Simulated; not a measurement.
## Straining SrCd

All numbers below come from DFT r2SCAN, scalar-relativistic, plane waves, PAW. (500 eV cutoff, 14×14×14 k-mesh, Gaussian smearing of 0.10 eV, no spin polarisation)

Reference structure (relaxed):

```
Sr Cd
1.0
     4.04410    0.00000    0.00000
     0.00000    4.04410    0.00000
     0.00000    0.00000    4.04410
Sr Cd
1 1
Direct
  0.50000 0.50000 0.50000
  0.00000 0.00000 0.00000
```

Deformation: uniaxial strain along a, with the lengths of b and c and the atoms relaxed and the angles held, all within the symmetry that the strain leaves. Energies are extrapolated to zero smearing.

| strain (%) | ΔE (meV/atom) | a (Å) | b (Å) | c (Å) |
| --- | --- | --- | --- | --- |
| -6.0 | 10.6 | 3.801 | 4.119 | 4.119 |
| -4.0 | 4.6 | 3.882 | 4.093 | 4.093 |
| -2.0 | 1.1 | 3.963 | 4.065 | 4.065 |
| +0.0 | 0.0 | 4.044 | 4.044 | 4.044 |
| +2.0 | 1.3 | 4.125 | 4.015 | 4.015 |
| +4.0 | 5.2 | 4.206 | 3.991 | 3.991 |
| +6.0 | 11.4 | 4.287 | 3.967 | 3.967 |

(1) What stiffness (1/V) d²E/dε² at zero strain does a cubic fit over all points give?

(2) How does the free axis b answer a small strain?

Results:

(1) A cubic fit gives (1/V) d²E/dε² = 30 GPa at zero strain (Young's modulus along this axis, angles held).

(2) Between the innermost points its strain is -0.31 times the applied one.

Wall times with 2 atoms in the input, where recorded: r2SCAN single point, 18 s on one thread of Arm Neoverse V1; r2SCAN cell relaxation (6 runs), 83 s to 1.9 min each on one thread of AMD EPYC 7R43 (Zen 3). This isn't a like-for-like benchmark. The hosts were shared, so the times are rough. The program was a development build.
